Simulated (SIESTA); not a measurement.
## Si in SIESTA: the effect of target pressure

The system is Si.

```
Si
1.0
     0.00000    2.72185    2.72185
     2.72185    0.00000    2.72185
     2.72185    2.72185    0.00000
Si
2
Direct
  0.50000 0.50000 0.50000
  0.75000 0.75000 0.75000
```

Alike in all runs:

```yaml
Program: SIESTA 5.4.2
Task: relaxation of cell and atoms
Functional: PBE
Potentials_or_basis: PseudoDojo 0.4 standard (PBE files)
Basis: DZP (energy shift 0.003 Ry)
Grid_cutoff: 500 Ry
Energy_shift: 0.003 Ry
k_mesh: 8 × 8 × 8
Occupations: fermi-dirac, width 0.05 eV
Spin: no spin polarisation
```

Each run relaxes the cell or the atoms first.

```tsv
target pressure	target pressure	relaxed volume (Å³/atom)	gap on the mesh (eV)
0 GPa	-	?	?
2 GPa	2 GPa	20.30	0.63
5 GPa	5 GPa	19.70	0.58
10 GPa	10 GPa	18.88	0.51
20 GPa	20 GPa	17.61	0.39
30 GPa	30 GPa	16.66	0.29
```

Question: What does the run with target pressure 0 GPa give?

Answer: Relaxed volume 20.76 Å³/atom; gap on the mesh 0.66 eV.

Worked out: In Murnaghan's law V^(-B') rises as a straight line in P. The other rows fit best with B' = 3.7, V0 = 20.74 Å³/atom and B0 = 89 GPa, which gives 20.74 Å³/atom at 0 GPa, against the run's 20.76. A parabola through the other rows of the gap on the mesh, of slope -0.0161 eV per GPa there, extrapolates to 0.66 eV, against the run's 0.66.

Caveats: the basis of atomic orbitals isn't converged, which shifts pressures, moduli and gaps; the volume moved by over 15 % (some runs).

A k mesh can miss the band edges.

Cost: 6 timed runs behind this (PBE cell relaxation; inputs of 2 atoms) took 1.7 to 6.9 min of wall time each (median 2.4 min), on one thread of Intel Xeon Platinum 8488C (Sapphire Rapids). Launch command of the longest: `siesta Si.fdf > Si.out 2>&1`. The hosts were shared, so the times are rough.
